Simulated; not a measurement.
# Pd (P6_3/mmc): settings compared

The runs below take Pd through elastic constants, phonons, band structure, with LDA, PBE, PBEsol.

All numbers are computed with an electronic-structure code; they aren't measurements. Logs are shortened: lines on timing, memory, paths and dates and some standing lists are left out, and cuts for length are marked.

### Step 1. Starting point

Symmetry: P6_3/mmc, No. 194, hexagonal system. Conventional cell: a = 2.784 Å, b = 2.784 Å, c = 4.629 Å, α = 90.00°, β = 90.00°, γ = 120.00°. Pd (site symmetry -6m2) is surrounded by 12 Pd at 2.78 to 2.82 Å.

This isn't the form of Pd at room conditions, which is fcc.

### Step 2. Elastic constants, LDA

Contents of input.yaml:

```yaml
crystal:
  lattice:
    - [2.7836650458, 0.0, 0.0]
    - [-1.3918325229, 2.4107246453, 0.0]
    - [0.0, 0.0, 4.628893]
  atoms:
    - { symbol: Pd, position: [0.3333333333, 0.6666666667, 0.25] }
    - { symbol: Pd, position: [0.6666666667, 0.3333333333, 0.75] }
hamiltonian:
  xc: lda
  pseudopotentials: { kind: paw }
kpoints:
  mp_grid: { grid: [8, 8, 5] }
scf:
  occupations: { method: fermi_dirac, width: 0.05 }
output:
  forces: true
  stress: true
elastic:
  mode: clamped_ion
  stencil: two_point
```

Potentials or basis: built-in PAW.

Launch:

```console
$ dft run input.yaml --threads 2 --pin off --max-ram 5632MiB --backend cpu --events-out ev --progress --plain --runs-dir out
```

The program printed:

```text
Warning: RAYON_NUM_THREADS=2 ignored (pool sized by the plan → 2); use --threads N
Engine: dft, aarch64-unknown-linux-gnu
Pseudopotentials: kind: paw
Pseudopotential: Pd, paw, valence charge 18, recommended cutoff 420 eV (normal), Pd.paw
Functional definition: SPW92
  exchange = slater_x
  correlation = pw_c
Crystal: 2 atoms, lattice volume = 31.063 Å³
Basis set: ecut = 420 eV, 591 PW (Γ)
Bands: 22, of which v1, the nominal top of the filled ones, is band 18 counted from 1 (17 counted from 0)
Symmetry: 24 space group operations
Space group: P63/mmc (ITA 194), of the structure as read, at distance tolerance 3.1e-5 Å
k-points: 30 of 320
Non-local potential: Pd, projectors of the file, l = 0: 2, l = 1: 2, l = 2: 2, l = 3: 1
PAW form: soft (Blöchl's): semilocal exchange-correlation on the pseudo side does not see the compensation charge
PAW frozen core: Pd, regenerated for the run's functional, and the local potential with it (the file was generated under x = pbe(κ = 0.804, μ = 0.2195149727645171), c = pbe(β = 0.06672455060314922))
PAW one-centre angular grid: Pd, 590 points (default); XC on 64 Gauss nodes
Initial density: superposition of atomic densities (neutral atoms: chi_scale 0, normalization atom), corrected by the library's trained network
Initial wavefunctions: pseudopotential atomic-orbital guess
Functional: x = slater, c = lda
SCF iter   1: F=—  HF=-13688.965063 eV  |F-HF|=—  |Δ(HF+E_count)|=         —  Δρ=1.42e-2  dr2=4.50e-2  ethr=1.77e-3  ⟨swp⟩=5.7  Hψ=2979  notcnv=0
preconditioner: auto → Kerker (q_TF=auto, 2.796 Å⁻¹)  [metal: Δε(μ)=0.004 eV  Ē_g=8.913 eV  σ=0.050 eV  W_gap=0.02  n_scr=10 (ndim 8)  ℏωp=29.8 eV  f_vac=0.000  D(μ)=4.50/eV (n_scr^D=66)]
SCF iter   2: F=—  HF=-13688.955278 eV  |F-HF|=—  |Δ(HF+E_count)|=   9.78e-3  Δρ=5.66e-3  dr2=7.06e-3  ethr=1.25e-4  ⟨swp⟩=2.2  Hψ=1042  notcnv=0
SCF iter   3: F=—  HF=-13688.953285 eV  |F-HF|=—  |Δ(HF+E_count)|=   1.99e-3  Δρ=9.65e-4  dr2=1.74e-4  ethr=1.96e-5  ⟨swp⟩=2.3  Hψ=888  notcnv=0
SCF iter   4: F=—  HF=-13688.953244 eV  |F-HF|=—  |Δ(HF+E_count)|=   4.11e-5  Δρ=1.70e-4  dr2=5.70e-6  ethr=4.82e-7  ⟨swp⟩=2.3  Hψ=889  notcnv=0
SCF iter   5: F=—  HF=-13688.953246 eV  |F-HF|=—  |Δ(HF+E_count)|=   2.66e-6  Δρ=4.84e-5  dr2=5.43e-7  ethr=1.58e-8  ⟨swp⟩=2.1  Hψ=953  notcnv=0
SCF iter   6: F=—  HF=-13688.953244 eV  |F-HF|=—  |Δ(HF+E_count)|=   2.75e-6  Δρ=1.19e-5  dr2=2.74e-8  ethr=1.51e-9  ⟨swp⟩=1.1  Hψ=662  notcnv=0
SCF iter   7: F=—  HF=-13688.953244 eV  |F-HF|=—  |Δ(HF+E_count)|=   4.26e-9  Δρ=1.97e-6  dr2=1.07e-9  ethr=7.62e-11  ⟨swp⟩=2.5  Hψ=1115  notcnv=0
SCF iter   8: F=—  HF=-13688.953244 eV  |F-HF|=—  |Δ(HF+E_count)|=  1.91e-10  Δρ=3.23e-7  dr2=2.57e-11  ethr=2.99e-12  ⟨swp⟩=2.3  Hψ=1015  notcnv=0
SCF iter   9: F=—  HF=-13688.953244 eV  |F-HF|=—  |Δ(HF+E_count)|=  1.27e-11  Δρ=5.47e-8  dr2=7.37e-13  ethr=7.13e-14 (applied; sched 1.00e-12)  ⟨swp⟩=2.0  Hψ=826  notcnv=0
SCF iter  10: F=-13688.953244 eV  HF=-13688.953244 eV  |F-HF|=0.00e0  |Δ(HF+E_count)|=    0.00e0  Δρ=1.15e-8  dr2=2.81e-14  ethr=1.00e-12  ⟨swp⟩=4.0  Hψ=2169  notcnv=0
SCF 1 converged in 10 iterations: F = -13688.953244 eV  dr2 = 2.81e-14
Crystal: 2 atoms, lattice volume = 31.001 Å³
Symmetry: 8 space group operations
k-points: 63 of 320
Initial density: handed on by an earlier stage of this run
Initial wavefunctions: those handed on with the density
iter 1 solved again at ethr=2.11e-7 eV; its pass at ethr=3.10e-3 eV (dr2=7.61e-5 eV) is discarded
SCF iter   1: F=—  HF=-13688.959437 eV  |F-HF|=—  |Δ(HF+E_count)|=         —  Δρ=6.02e-4  dr2=4.58e-5  ethr=2.11e-7  ⟨swp⟩=2.0  Hψ=6664  notcnv=0
preconditioner: auto → Kerker (q_TF=auto, 2.797 Å⁻¹)  [metal: Δε(μ)=0.015 eV  Ē_g=8.877 eV  σ=0.050 eV  W_gap=0.08  n_scr=10 (ndim 8)  ℏωp=29.8 eV  f_vac=0.000  D(μ)=4.58/eV (n_scr^D=66)]
SCF iter   2: F=—  HF=-13688.959428 eV  |F-HF|=—  |Δ(HF+E_count)|=   9.78e-6  Δρ=2.32e-4  dr2=8.42e-6  ethr=1.27e-7  ⟨swp⟩=1.0  Hψ=1386  notcnv=0
SCF iter   3: F=—  HF=-13688.959422 eV  |F-HF|=—  |Δ(HF+E_count)|=   5.54e-6  Δρ=5.45e-5  dr2=6.20e-7  ethr=2.34e-8  ⟨swp⟩=1.0  Hψ=1387  notcnv=0
SCF iter   4: F=—  HF=-13688.959423 eV  |F-HF|=—  |Δ(HF+E_count)|=   5.44e-7  Δρ=1.16e-5  dr2=2.39e-8  ethr=1.72e-9  ⟨swp⟩=2.3  Hψ=1896  notcnv=0
SCF iter   5: F=—  HF=-13688.959423 eV  |F-HF|=—  |Δ(HF+E_count)|=   5.39e-9  Δρ=3.68e-6  dr2=2.96e-9  ethr=6.65e-11  ⟨swp⟩=2.5  Hψ=2610  notcnv=0
SCF iter   6: F=—  HF=-13688.959423 eV  |F-HF|=—  |Δ(HF+E_count)|=  5.28e-11  Δρ=9.38e-7  dr2=1.49e-10  ethr=8.21e-12  ⟨swp⟩=1.0  Hψ=1386  notcnv=0
SCF iter   7: F=—  HF=-13688.959423 eV  |F-HF|=—  |Δ(HF+E_count)|=  2.36e-11  Δρ=2.15e-7  dr2=5.95e-12  ethr=4.15e-13 (applied; sched 1.00e-12)  ⟨swp⟩=2.6  Hψ=2439  notcnv=0
SCF iter   8: F=—  HF=-13688.959423 eV  |F-HF|=—  |Δ(HF+E_count)|=    0.00e0  Δρ=3.57e-8  dr2=2.23e-13  ethr=1.65e-14 (applied; sched 1.00e-12)  ⟨swp⟩=2.0  Hψ=2356  notcnv=0
SCF iter   9: F=-13688.959423 eV  HF=-13688.959423 eV  |F-HF|=1.82e-12  |Δ(HF+E_count)|=  1.82e-12  Δρ=6.70e-9  dr2=6.35e-15  ethr=1.00e-12  ⟨swp⟩=4.0  Hψ=4390  notcnv=0
SCF 2 converged in 9 iterations: F = -13688.959423 eV  dr2 = 6.35e-15
Crystal: 2 atoms, lattice volume = 31.125 Å³
Basis set: ecut = 420 eV, 599 PW (Γ)
iter 1 solved again at ethr=3.79e-10 eV; its pass at ethr=3.10e-3 eV (dr2=1.37e-7 eV) is discarded
SCF iter   1: F=—  HF=-13688.946913 eV  |F-HF|=—  |Δ(HF+E_count)|=         —  Δρ=1.43e-4  dr2=1.36e-7  ethr=3.79e-10  ⟨swp⟩=1.7  Hψ=6270  notcnv=0
preconditioner: auto → Kerker (q_TF=auto, 2.795 Å⁻¹)  [metal: Δε(μ)=0.027 eV  Ē_g=8.845 eV  σ=0.050 eV  W_gap=0.13  n_scr=10 (ndim 8)  ℏωp=29.8 eV  f_vac=0.000  D(μ)=4.67/eV (n_scr^D=70)]
SCF iter   2: F=—  HF=-13688.946915 eV  |F-HF|=—  |Δ(HF+E_count)|=   2.30e-6  Δρ=7.30e-5  dr2=3.46e-8  ethr=3.77e-10  ⟨swp⟩=1.0  Hψ=1386  notcnv=0
SCF iter   3: F=—  HF=-13688.946916 eV  |F-HF|=—  |Δ(HF+E_count)|=   8.02e-7  Δρ=4.41e-7  dr2=1.28e-11  ethr=9.61e-11  ⟨swp⟩=1.0  Hψ=1386  notcnv=0
SCF iter   4: F=—  HF=-13688.946916 eV  |F-HF|=—  |Δ(HF+E_count)|=  2.18e-11  Δρ=7.17e-8  dr2=1.11e-12  ethr=3.56e-14 (applied; sched 1.00e-12)  ⟨swp⟩=2.6  Hψ=2457  notcnv=0
SCF iter   5: F=-13688.946916 eV  HF=-13688.946916 eV  |F-HF|=1.82e-12  |Δ(HF+E_count)|=  1.82e-12  Δρ=1.83e-8  dr2=9.30e-14  ethr=1.00e-12  ⟨swp⟩=4.0  Hψ=4515  notcnv=0
[... 7 lines left out ...]
SCF iter   5: F=—  HF=-13688.958772 eV  |F-HF|=—  |Δ(HF+E_count)|=   4.73e-9  Δρ=3.24e-6  dr2=1.69e-9  ethr=5.78e-11  ⟨swp⟩=2.4  Hψ=1215  notcnv=0
SCF iter   6: F=—  HF=-13688.958772 eV  |F-HF|=—  |Δ(HF+E_count)|=  2.55e-10  Δρ=8.01e-7  dr2=1.14e-10  ethr=4.69e-12  ⟨swp⟩=1.0  Hψ=670  notcnv=0
SCF iter   7: F=—  HF=-13688.958772 eV  |F-HF|=—  |Δ(HF+E_count)|=  1.46e-11  Δρ=1.55e-7  dr2=3.55e-12  ethr=3.16e-13 (applied; sched 1.00e-12)  ⟨swp⟩=2.3  Hψ=1009  notcnv=0
[... 17 lines left out ...]
SCF iter   2: F=—  HF=-13688.953242 eV  |F-HF|=—  |Δ(HF+E_count)|=   6.75e-7  Δρ=1.22e-4  dr2=2.12e-6  ethr=2.94e-8  ⟨swp⟩=1.0  Hψ=2046  notcnv=0
SCF iter   3: F=—  HF=-13688.953237 eV  |F-HF|=—  |Δ(HF+E_count)|=   4.99e-6  Δρ=2.67e-5  dr2=8.96e-8  ethr=5.89e-9  ⟨swp⟩=1.0  Hψ=2047  notcnv=0
SCF iter   4: F=—  HF=-13688.953237 eV  |F-HF|=—  |Δ(HF+E_count)|=   1.49e-8  Δρ=2.96e-6  dr2=1.11e-9  ethr=2.49e-10  ⟨swp⟩=1.0  Hψ=2049  notcnv=0
SCF iter   5: F=—  HF=-13688.953237 eV  |F-HF|=—  |Δ(HF+E_count)|=  1.22e-10  Δρ=4.11e-7  dr2=2.81e-11  ethr=3.08e-12  ⟨swp⟩=2.2  Hψ=2780  notcnv=0
SCF iter   6: F=—  HF=-13688.953237 eV  |F-HF|=—  |Δ(HF+E_count)|=  1.82e-12  Δρ=9.68e-8  dr2=1.38e-12  ethr=7.82e-14 (applied; sched 1.00e-12)  ⟨swp⟩=2.1  Hψ=3193  notcnv=0
SCF iter   7: F=—  HF=-13688.953237 eV  |F-HF|=—  |Δ(HF+E_count)|=  3.64e-12  Δρ=2.80e-8  dr2=1.51e-13  ethr=1.00e-12  ⟨swp⟩=4.0  Hψ=6835  notcnv=0
SCF iter   8: F=-13688.953237 eV  HF=-13688.953237 eV  |F-HF|=0.00e0  |Δ(HF+E_count)|=  3.64e-12  Δρ=9.45e-9  dr2=6.70e-15  ethr=1.00e-12  ⟨swp⟩=3.6  Hψ=5946  notcnv=0
SCF 6 converged in 8 iterations: F = -13688.953237 eV  dr2 = 6.70e-15
iter 1 solved again at ethr=2.19e-10 eV; its pass at ethr=3.10e-3 eV (dr2=7.89e-8 eV) is discarded
SCF iter   1: F=—  HF=-13688.953235 eV  |F-HF|=—  |Δ(HF+E_count)|=         —  Δρ=1.11e-4  dr2=7.88e-8  ethr=2.19e-10  ⟨swp⟩=1.5  Hψ=8974  notcnv=0
SCF iter   2: F=—  HF=-13688.953236 eV  |F-HF|=—  |Δ(HF+E_count)|=   1.32e-6  Δρ=5.63e-5  dr2=2.03e-8  ethr=2.19e-10  ⟨swp⟩=1.0  Hψ=2046  notcnv=0
SCF iter   3: F=—  HF=-13688.953237 eV  |F-HF|=—  |Δ(HF+E_count)|=   4.60e-7  Δρ=1.08e-7  dr2=1.16e-12  ethr=5.65e-11  ⟨swp⟩=1.0  Hψ=2046  notcnv=0
SCF iter   4: F=—  HF=-13688.953237 eV  |F-HF|=—  |Δ(HF+E_count)|=    0.00e0  Δρ=2.91e-8  dr2=1.61e-13  ethr=1.00e-12  ⟨swp⟩=4.0  Hψ=6802  notcnv=0
SCF iter   5: F=-13688.953237 eV  HF=-13688.953237 eV  |F-HF|=1.82e-12  |Δ(HF+E_count)|=  1.82e-12  Δρ=9.38e-9  dr2=2.29e-14  ethr=1.00e-12  ⟨swp⟩=3.0  Hψ=5832  notcnv=0
SCF 7 converged in 5 iterations: F = -13688.953237 eV  dr2 = 2.29e-14
SCF converged after 10 iterations
Free energy (F): -13688.953244 eV
Harris-Foulkes:  -13688.953244 eV  (|F-HF|=0.00e0)
Internal energy: -13688.915251 eV  (E = F + TS)
E sigma→0 (E₀):  -13688.934247 eV
Entropy (-TS):   -0.037992 eV (-18.996 meV/atom)
Fermi energy:    18.153812 eV
--- Per-component energies (eV) ---
  E_band       = -325.559582
  E_kinetic    = 1024.198722
  E_local      = -3649.916109  (includes V_loc(G=0)·N_el)
  E_nonlocal   = 446.155264
  E_hartree    = 1469.138127
  E_xc         = -333.985316
  E_vxc        = -420.865909  (∫ρ·V_xc dr)
  E_paw        = -7245.395380  (= ΣΔE_a)
  E_vpaw       = -663.408238  (= ΣTr[D̂ρ^β])
  E_aug_tail   = 0.000422  (compensation charges beyond the density's cutoff)
  E_ewald      = -5400.472451
  E_core_change = 1.361468  (= ΣΔE_core)
  E_smearing   = -0.037992  (= −TS)
  E_closure    = 0.000000  (closes the sum)
  Σ components = -13688.953244   (vs F -13688.953244, Δ=0.00e0)
--- Forces (eV/Å), atoms counted from 1 ---
  atom   1  Pd    -0.00000000     0.00000000     0.00000000
  atom   2  Pd     0.00000000    -0.00000000     0.00000000
  max |Σ_I F_I| component: 4.63e-18 eV/Å
--- Stress (GPa, compression-positive) ---
      -16.130617      -0.000000       0.000000
       -0.000000     -16.130617       0.000000
        0.000000       0.000000     -14.446728
  P = ⅓ Tr σ = -15.5693 GPa (-155.693 kbar)
--- Band table (eV; the first three rows and the last of 30) ---
  k-point 0: bands = ["-65.6870", "-65.6471", "-31.5586", "-31.3422", "-31.3422", "-31.2974", "-31.2974", "-31.2314", "11.2384", "13.1370", "15.3932", "15.5715", "15.5715", "15.9009", "15.9009", "16.5728", "16.5728", "17.9204", "17.9204", "19.0175", "24.6558", "35.0407"]
  k-point 1: bands = ["-65.6832", "-65.6509", "-31.5279", "-31.3379", "-31.3379", "-31.3017", "-31.3017", "-31.2632", "11.5699", "13.1788", "15.3109", "15.5081", "15.5081", "15.8030", "15.8030", "16.8049", "16.8049", "17.7164", "17.8716", "17.8716", "26.4904", "34.5076"]
  k-point 2: bands = ["-65.6732", "-65.6609", "-31.4469", "-31.3458", "-31.3267", "-31.3267", "-31.3129", "-31.3129", "12.4164", "13.1065", "15.2485", "15.4866", "15.4866", "15.6098", "15.6098", "15.9330", "17.2631", "17.2631", "17.6630", "17.6630", "29.9462", "33.2060"]
  k-point 29: bands = ["-65.6331", "-65.6314", "-31.5800", "-31.5694", "-31.4980", "-31.4755", "-31.3252", "-31.3130", "13.9870", "14.2826", "14.6413", "14.8599", "15.3391", "15.8071", "16.5224", "16.7614", "17.8917", "18.0688", "23.6429", "23.7767", "26.4710", "26.6305"]
--- Elastic constants: 3 strain directions × 2 members + reference (group order 24) ---
  dense FFT box of the reference and of every strained cell: 20×20×32
  strains applied: 11, 33, 23; error gains: componentwise 1.00 (the most a stress slope's error grows in a printed constant), spectral 1.41 (1 for all six strains in a standard setting)
  C = ∂σ_k/∂η_j (tension-positive GPa; Voigt order 11 22 33 23 13 12):
       191.834    106.736    100.065      0.000      0.000      0.000
       106.736    191.834    100.065      0.000      0.000      0.000
       101.720    101.720    199.193      0.000      0.000     -0.000
         0.000      0.000      0.000     27.689      0.000      0.000
         0.000      0.000      0.000      0.000     27.689      0.000
        -0.000      0.000     -0.000      0.000      0.000     42.549
  reference stress σ⁰ (GPa):     16.131     16.131     14.447     -0.000     -0.000      0.000
  C* (energy form; C + prestress term) asymmetry max|C*_kj − C*_jk| = 2.922e-2 GPa — a small one proves nothing (zero by symmetry where the batch's group is 432, −43m or m−3m); a large one is finite-difference/SCF noise where every solve meets its electron count
  moduli (Voigt/Reuss/Hill, GPa): K = 133.32/133.32/133.32   G = 37.87/35.79/36.83   E = 101.18   ν = 0.374
  mechanically stable: yes (min eigenvalue of sym C = 27.69 GPa)
  strain η (Voigt 11):  stress-route row diagonal C_11 = 191.83 GPa, energy-path curvature d²(F+E_count+ΔE)/dδ²/Ω₀ = 191.89 GPa
         δ    σ_11 (GPa)             F (eV)   n_scf  n_hpsi   n_pw
    -2.000e-3      15.7404      -13688.9594227       9   25350    622
     2.000e-3      16.5078      -13688.9469158       5   16840    622
  strain η (Voigt 33):  stress-route row diagonal C_33 = 199.19 GPa, energy-path curvature d²(F+E_count+ΔE)/dδ²/Ω₀ = 199.39 GPa
         δ    σ_33 (GPa)             F (eV)   n_scf  n_hpsi   n_pw
    -2.000e-3      14.0462      -13688.9587720       9   11729    622
     2.000e-3      14.8430      -13688.9475648       6    8580    622
  strain η (Voigt 23):  stress-route row diagonal C_44 = 27.69 GPa, energy-path curvature d²(F+E_count+ΔE)/dδ²/Ω₀ = 20.04 GPa
         δ    σ_23 (GPa)             F (eV)   n_scf  n_hpsi   n_pw
    -2.000e-3      -0.0554      -13688.9532369       8   35956    622
     2.000e-3       0.0554      -13688.9532369       5   26934    622
```

Wall time 5.6 s (2 threads of Arm Neoverse V2, shared host); peak memory 0.33 GiB.

Results:

```yaml
Free_energy: -13688.9532 eV
Pressure: -15.6 GPa
Band_gap_on_the_k_mesh: none (metal or under the smearing width)
Voigt_bulk_modulus: 133 GPa
```

Stress tensor (GPa, compression positive):
```
-16.13   0.00   0.00
  0.00 -16.13   0.00
  0.00   0.00 -14.45
```

Elastic tensor in Voigt notation (GPa, ions clamped, in the Cartesian axes of the cell as first typed):
```
192 107 100   0   0   0
107 192 100   0   0   0
102 102 199   0   0   0
  0   0   0  28   0   0
  0   0   0   0  28   0
  0   0   0   0   0  43
```

Caveat: the cell is more than 3 GPa from zero pressure, which shifts response properties; elastic constants of metals need much finer meshes, so these are rough; so large a pressure means that the cell lies far from this level's equilibrium, or that cutoff or potentials fall short; the PAW data sets come from PBE, with cores solved anew for the run's functional, which leaves a small shift of forces and pressure.

### Step 3. Phonons, PBE

input.yaml: that of step 2 with these lines changed.

```diff
@@ -9,3 +9,3 @@
 hamiltonian:
-  xc: lda
+  xc: pbe
   pseudopotentials: { kind: paw }
@@ -15,7 +15,3 @@
   occupations: { method: fermi_dirac, width: 0.05 }
-output:
-  forces: true
-  stress: true
-elastic:
-  mode: clamped_ion
-  stencil: two_point
+phonons:
+  method: dfpt
```

Potentials or basis: built-in PAW.

Launch:

```console
$ dft run input.yaml --threads 2 --pin off --max-ram 5632MiB --backend cpu --events-out ev --progress --plain --runs-dir out
```

The program printed:

```text
Warning: RAYON_NUM_THREADS=2 ignored (pool sized by the plan → 2); use --threads N
zone centre: on kpoints.mp_grid the ground state, and the responses unless they are solved on pairs of k-points, stand on 63 of the mesh's 320 k-points, reduced under 4 symmetry operations, with k and −k counted as one. Each operation leaves every solved displacement unchanged or reverses it
[... 3 set-up lines as earlier in the session ...]
Functional definition: PBE
  parameter kappa = 0.804
  parameter beta = 0.06672455060314922
  exchange = pbe_x(kappa = kappa, mu = beta*pi^2/3)
  correlation = pbe_c(beta = beta)
Crystal: 2 atoms, lattice volume = 31.063 Å³
Basis set: ecut = 420 eV, 591 PW (Γ), exchange–correlation on 40×40×64 points (8 copies of the dense FFT grid, shifted against one another)
Bands: 22, of which v1, the nominal top of the filled ones, is band 18 counted from 1 (17 counted from 0)
[... 1 set-up line as earlier in the session ...]
k-points: 63 of 320 (irreducible under 4 space group operations, time reversal used)
[... 5 set-up lines as earlier in the session ...]
Functional: x = pbe(κ = 0.804, μ = 0.2195149727645171), c = pbe(β = 0.06672455060314922)
[... 20 lines left out ...]
--- Per-component energies (eV) ---
  E_band       = -313.523743
  E_kinetic    = 1026.031409
  E_local      = -3644.313601  (includes V_loc(G=0)·N_el)
  E_nonlocal   = 434.757954
  E_hartree    = 1475.620257
  E_xc         = -336.653516
  E_vxc        = -422.294484  (∫ρ·V_xc dr)
  E_paw        = -7500.574087  (= ΣΔE_a)
  E_vpaw       = -658.945996  (= ΣTr[D̂ρ^β])
  E_aug_tail   = 0.000449  (compensation charges beyond the density's cutoff)
  E_ewald      = -5400.472451
  E_smearing   = -0.036674  (= −TS)
  E_closure    = 0.000000  (closes the sum)
  Σ components = -13945.640259   (vs F -13945.640259, Δ=0.00e0)
--- Band table (eV; the first three rows and the last of 63) ---
  k-point 0: bands = ["-65.4571", "-65.4177", "-31.2769", "-31.0621", "-31.0621", "-31.0178", "-31.0178", "-30.9529", "11.7149", "13.5603", "15.7854", "15.9553", "15.9553", "16.2827", "16.2827", "16.9419", "16.9419", "18.2747", "18.2747", "19.4564", "25.1312", "35.4084"]
  k-point 1: bands = ["-65.4533", "-65.4215", "-31.2464", "-31.0579", "-31.0579", "-31.0220", "-31.0220", "-30.9844", "12.0459", "13.6063", "15.7040", "15.8919", "15.8919", "16.1853", "16.1853", "17.1724", "17.1724", "18.1562", "18.2269", "18.2269", "26.9577", "34.8812"]
  k-point 2: bands = ["-65.4435", "-65.4313", "-31.1662", "-31.0661", "-31.0468", "-31.0468", "-31.0331", "-31.0331", "12.8876", "13.5532", "15.6471", "15.8704", "15.8704", "15.9930", "15.9930", "16.3562", "17.6261", "17.6261", "18.0214", "18.0214", "30.3986", "33.6131"]
  k-point 62: bands = ["-65.4083", "-65.4042", "-31.2913", "-31.2896", "-31.1794", "-31.1633", "-31.0579", "-31.0295", "14.3475", "14.4528", "15.0956", "15.5209", "15.6777", "16.1657", "16.6080", "17.0726", "18.2530", "18.6599", "21.4746", "22.8032", "28.6537", "28.9186"]
--- Phonons (Γ-DFPT): 2 representative perturbations + reference, on 63 of 320 k-points (Σ response iterations 8) ---
  k mesh reduced under 4 symmetry operations, with k and −k counted as one. Each operation leaves every solved displacement unchanged or reverses it
  ASR residual: 2.257e-4 → 0.000e0 eV/Å²; symmetrization residual: 1.176e-12 eV/Å²
  ASR residual per site (eV/Å²): 2.26e-4 2.26e-4
  Γ frequencies (cm⁻¹): 0.00 0.00 0.00 72.06 72.06 207.60
  non-analytic LO–TO correction: not included (Born effective charges unavailable; polar crystals: no LO–TO splitting at Γ)
```

Wall time 5.3 s (2 threads of Arm Neoverse V2, shared host); peak memory 0.41 GiB.

What came out:

```
Free energy                   : -13945.6403 eV
Band gap on the k mesh        : none (metal or under the smearing width)
Highest phonon frequency at Γ : 208 cm⁻¹
```

Phonon frequencies in cm⁻¹ (negative: imaginary):
```
              q point      frequencies
(0.000, 0.000, 0.000)  0 0 0 72 72 208
```

(Part 1 of 2 ends here.)
